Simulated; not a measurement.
Crystal: TaRu.

```
Ta Ru
1.0
     3.05300    0.00000    0.00000
     0.00000    3.05300    0.00000
     0.00000    0.00000    3.38900
Ta Ru
1 1
Direct
  0.50000 0.50000 0.50000
  0.00000 0.00000 0.00000
```

Base run:

```yaml
Program: an electronic-structure code
Functional: r2SCAN
Potentials_or_basis: all-electron LAPW, scalar-relativistic
Cutoff: 275 eV
Density_cutoff: 1098 eV
Basis_error_allowed: 0.001 eV/atom
k_mesh: 9 × 9 × 8
Occupations: fermi-dirac, width 0.05 eV
Spin: no spin polarisation
```

Its results: pressure -1.1 GPa.

**Question.** The run is repeated on the same cell with these changes: functional from r2SCAN to LDA. What comes out?

**Answer.** Pressure -10.4 GPa.

Not every run made on this cell is shown here.

Time and hardware: of two timed runs behind this (inputs of 2 atoms), the shorter took 49 s of wall time and the longer 54 s, on one thread of Arm Neoverse V1. The hosts were shared, and the program was a development build.
